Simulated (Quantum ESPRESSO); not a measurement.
A calculation with Quantum ESPRESSO 7.5 of SiO2 (ASE script, structure from a POSCAR):

Contents of run.py:

```python
import numpy as np
from ase.calculators.espresso import Espresso, EspressoProfile
from ase.io import read

atoms = read('POSCAR')

input_data = {
    'control': {'calculation': 'scf', 'prefix': 'pwscf', 'outdir': './tmp', 'tprnfor': True, 'tstress': True, 'disk_io': 'nowf'},
    'system': {'ecutwfc': 55.0, 'ecutrho': 440.0, 'nbnd': 33, 'occupations': 'smearing', 'smearing': 'fd', 'degauss': 0.00367493},
    'electrons': {'conv_thr': 1.8e-09, 'electron_maxstep': 120, 'mixing_beta': 0.5},
}
pseudopotentials = {'O': 'O.pbe-n-kjpaw_psl.0.1.UPF', 'Si': 'Si.pbe-n-rrkjus_psl.1.0.0.UPF'}
profile = EspressoProfile(command='pw.x', pseudo_dir='pseudo')
atoms.calc = Espresso(profile=profile, input_data=input_data, pseudopotentials=pseudopotentials, kpts=(6, 6, 5), koffset=(0, 0, 0))

print(f'energy {atoms.get_potential_energy():.8f} eV')
print('forces (eV/A)')
print(np.round(atoms.get_forces(), 6))
print('stress (eV/A^3, Voigt)')
print(np.round(atoms.get_stress(), 8))
print(f'Fermi level {atoms.calc.get_fermi_level():.4f} eV')
```

POSCAR

```
SiO2
1.0
    4.9149661767      0.0000000000      0.0000000000
   -2.4574830884      4.2564855678      0.0000000000
    0.0000000000      0.0000000000      5.4313011400
Si O
3 6
Direct
    0.4689114100      0.0000000000      0.3333333333
    0.0000000000      0.4689114100      0.6666666667
    0.5310885900      0.5310885900      0.0000000000
    0.8558288200      0.5866057100      0.8817756867
    0.7307768900      0.1441711800      0.5484423533
    0.4133942900      0.2692231100      0.2151090200
    0.1441711800      0.7307768900      0.4515576467
    0.5866057100      0.8558288200      0.1182243133
    0.2692231100      0.4133942900      0.7848909800
```

Potentials or basis: SSSP 1.3 efficiency PBE.

Run with:

```sh
$ OMP_NUM_THREADS=1 python run.py
```

The cell comes from a database or a generator and needn't be the stable form of this composition.

**Question.** Write the same calculation in another form: native input, structure typed inline.

**Answer.** As run:

File pw.in:

```
&CONTROL
  calculation = 'scf'
  prefix = 'pwscf'
  outdir = './tmp'
  pseudo_dir = './pseudo'
  tprnfor = .true.
  tstress = .true.
  disk_io = 'low'
/
&SYSTEM
  ibrav = 0
  nat = 9
  ntyp = 2
  ecutwfc = 55
  ecutrho = 440
  nbnd = 33
  occupations = 'smearing'
  smearing = 'fd'
  degauss = 0.00367493
/
&ELECTRONS
  conv_thr = 1.8d-09
  electron_maxstep = 120
  mixing_beta = 0.5
/
ATOMIC_SPECIES
Si    28.0850 Si.pbe-n-rrkjus_psl.1.0.0.UPF
O     15.9990 O.pbe-n-kjpaw_psl.0.1.UPF
CELL_PARAMETERS angstrom
   4.9149661767    0.0000000000    0.0000000000
  -2.4574830884    4.2564855678    0.0000000000
   0.0000000000    0.0000000000    5.4313011400
ATOMIC_POSITIONS crystal
Si     0.4689114100    0.0000000000    0.3333333333
Si     0.0000000000    0.4689114100    0.6666666667
Si     0.5310885900    0.5310885900    0.0000000000
O      0.8558288200    0.5866057100    0.8817756867
O      0.7307768900    0.1441711800    0.5484423533
O      0.4133942900    0.2692231100    0.2151090200
O      0.1441711800    0.7307768900    0.4515576467
O      0.5866057100    0.8558288200    0.1182243133
O      0.2692231100    0.4133942900    0.7848909800
K_POINTS automatic
6 6 5 0 0 0
```

The input pp_density.in:

```
&INPUTPP
  prefix = 'pwscf'
  outdir = './tmp'
  filplot = 'density.dat'
  plot_num = 0
/
&PLOT
  nfile = 1
  filepp(1) = 'density.dat'
  iflag = 3
  output_format = 6
  fileout = 'density.cube'
/
```

The input pp_potential.in:

```
&INPUTPP
  prefix = 'pwscf'
  outdir = './tmp'
  filplot = 'potential.dat'
  plot_num = 11
/
&PLOT
  nfile = 1
  filepp(1) = 'potential.dat'
  iflag = 3
  output_format = 6
  fileout = 'potential.cube'
/
```

Potentials or basis: SSSP 1.3 efficiency PBE.

The run is started by

```bash
$ OMP_NUM_THREADS=1 pw.x -in pw.in > pw.out
$ OMP_NUM_THREADS=1 pp.x -in pp_density.in > pp_density.out
$ OMP_NUM_THREADS=1 pp.x -in pp_potential.in > pp_potential.out
```

Both were run:

|  | ASE script, structure from a POSCAR | native input, structure typed inline |
| --- | --- | --- |
| Pressure | 6.0 GPa | 6.0 GPa |
| Largest force | 0.314 eV/Å | 0.314 eV/Å |
| Band gap on the k mesh | 5.95 eV, indirect (least direct gap 6.26 eV) | 5.95 eV, indirect (least direct gap 6.26 eV) |

Keys that steer only the numerical path or the files written may differ.

Caveat: an odd mesh through Γ misses points on the zone boundary, where band edges often lie.

Time and hardware: of two timed runs behind this (PBE single point; inputs of 9 atoms), the shorter took 1.8 min of wall time and the longer 1.9 min, on one thread of Arm Neoverse V2. The hosts were shared, so the times are rough.
